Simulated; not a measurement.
**Random displacements in SiO₂**

Theory: DFT PBE, scalar-relativistic, plane waves, PAW. Cutoff 420 eV, Γ-centred 6×6×6 k-points, Gaussian smearing of 0.05 eV. No spin polarisation. Energies are free energies at this smearing, counted from the undisturbed cell; pressure is positive in compression.

Zero of the scan (relaxed at this level; this form isn't the usual structure):

```
CELL_PARAMETERS angstrom
-2.51337 2.51337 3.68939
2.51337 -2.51337 3.68939
2.51337 2.51337 -3.68939
ATOMIC_POSITIONS crystal
Si 0.00000 0.00000 0.00000
Si 0.75000 0.25000 0.50000
O 0.96701 0.62500 0.84201
O 0.37500 0.21701 0.34201
O 0.78299 0.12500 0.15799
O 0.87500 0.03299 0.65799
```

After a displacement of all atoms with no net shift and a strain of the cell, the run gives ΔE = 94.9 meV/atom; stress (xx, yy, zz, yz, xz, xy; compression positive) (0.18, 15.87, 7.19, 7.45, 3.14, 5.26) GPa; gap on the mesh 5.78 eV.

```csv
atom,Fx (eV/Å),Fy,Fz
Si1,-0.383,-3.143,-4.889
Si2,-1.451,2.322,-0.317
O3,0.857,0.389,0.934
O4,1.929,2.191,1.469
O5,-0.919,0.165,1.358
O6,-0.034,-1.924,1.444
```

Task: Which displacements (Å, in the unstrained cell) and strain were applied?

Result:
| atom | ux | uy | uz |
| --- | --- | --- | --- |
| Si1 | 0.01 | 0.02 | 0.06 |
| Si2 | 0.01 | -0.04 | 0.06 |
| O3 | 0.03 | 0.00 | -0.03 |
| O4 | -0.02 | 0.01 | -0.02 |
| O5 | -0.02 | -0.03 | -0.06 |
| O6 | -0.02 | 0.03 | -0.01 |
Strain (Voigt, engineering shear): (0.0155, -0.0400, -0.0151, -0.0142, -0.0215, 0.0031).

Cost: 1 run of about 0.41 core-minutes, on Arm Neoverse V2 (shared hosts).